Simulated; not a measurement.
Crystal: CaO2.

```xyz
3
Lattice="-1.6401 1.6401 3.3576 1.6401 -1.6401 3.3576 1.6401 1.6401 -3.3576" Properties=species:S:1:pos:R:3 pbc="T T T"
Ca    0.0000    0.0000    3.3576
O     0.0000    0.0000    0.7524
O     0.0000    0.0000    5.9627
```

The cell comes from a database or a generator and needn't be the stable form of this composition.

* Program: an electronic-structure code
* Task: single point
* Functional: PBE
* Potentials or basis: built-in PAW
* Cutoff: 420 eV (not typed: the program's choice for these potentials)
* k mesh: 11 × 11 × 11
* Occupations: fermi-dirac, width 0.05 eV
* Spin: no spin polarisation

On this cell: pressure 2.6 GPa; largest force 0.071 eV/Å; band gap on the k mesh 2.93 eV, indirect (least direct gap 3.10 eV).

The same run follows on a disturbed copy (atoms moved at random, drawn with an rms of 0.05 Å):

```
Ca O
1.0
    -1.64012    1.64012    3.35757
     1.64012   -1.64012    3.35757
     1.64012    1.64012   -3.35757
Ca O
1 2
Direct
  0.51393 0.49500 0.00514
  0.11289 0.10862 0.99452
  0.89507 0.88616 0.01294
```

**Question.** What does the disturbed cell give?

**Answer.** The energy moves by +6.1 meV/atom; pressure 1.3 GPa; largest force 0.858 eV/Å; band gap on the k mesh 2.62 eV, indirect (least direct gap 2.76 eV).

Forces on the atoms (eV/Å):
```
Ca   0.062 -0.090 -0.028
O   -0.034  0.050 -0.828
O   -0.029  0.040  0.856
```

Stress tensor (GPa, compression positive):
```
 2.45 -0.01  0.12
-0.01  2.44  0.24
 0.12  0.24 -1.05
```

Caveats: odd divisions of the mesh miss points on the zone boundary, where band edges often lie, so the gap on the mesh can be too wide.

A k mesh can miss the band edges.

Run times: of two timed runs behind this (PBE single point; inputs of 3 atoms), the shorter took 1.9 s of wall time and the longer 16 s, on 2 threads of Arm Neoverse V1. Launch command: `dft run input.yaml --threads 2 --pin off --max-ram 5120MiB --backend cpu --events-out ev --progress --plain --runs-dir out`. The hosts were shared, and the program was a development build.
